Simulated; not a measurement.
## AlP: strain energy, fitted

AlP, F-43m, a = 5.507 Å. The program: PBE, PAW, 420 eV, Γ-centred 8×8×6 mesh on 4 atoms, Gaussian smearing 0.02 eV; no spin polarisation. Series: uniaxial strain along a, with b, c and atoms relaxed; x is the strain in per cent. The axes a, b, c are those of the computed cell (3.894, 3.894, 5.507 Å), along [1 1 0], [-1 1 0], [0 0 1] of the cell named above. y is the free energy over the unstrained cell, V0 = 20.880 Å³/atom.

```tsv
x (%)	y (meV/atom)
-3.0	7.71
-2.0	3.39
-1.0	0.85
0.0	0.00
1.0	0.78
2.0	?
3.0	6.86
```

**Question.** Fit y = c2 x² + c3 x³ to the other rows, turn c2 into a modulus, and predict the missing energy.

**Answer.** Least squares on the rows shown. y = 0.8101 x² − 0.01589 x³. In eV per unit strain² c2 is 8.101; this is Young's modulus along the axis (E = ½ Y V0 ε²): 2 × 8.101 × 160.2 / (20.880) = 124 GPa. At x = 2.0 the fit asked for gives 3.11 meV/atom. The run gave 3.09 meV/atom, so the fit is 0.02 meV/atom too high, within twice the rms miss on the fitted rows (0.02 meV/atom).

Run times: 14 of the runs behind this (inputs of 4 atoms) needed 5.3 to 52 s of wall time each (median 23 s), on one thread of AMD EPYC 7R43 (Zen 3). The hosts were shared with other jobs. The program was a development build.
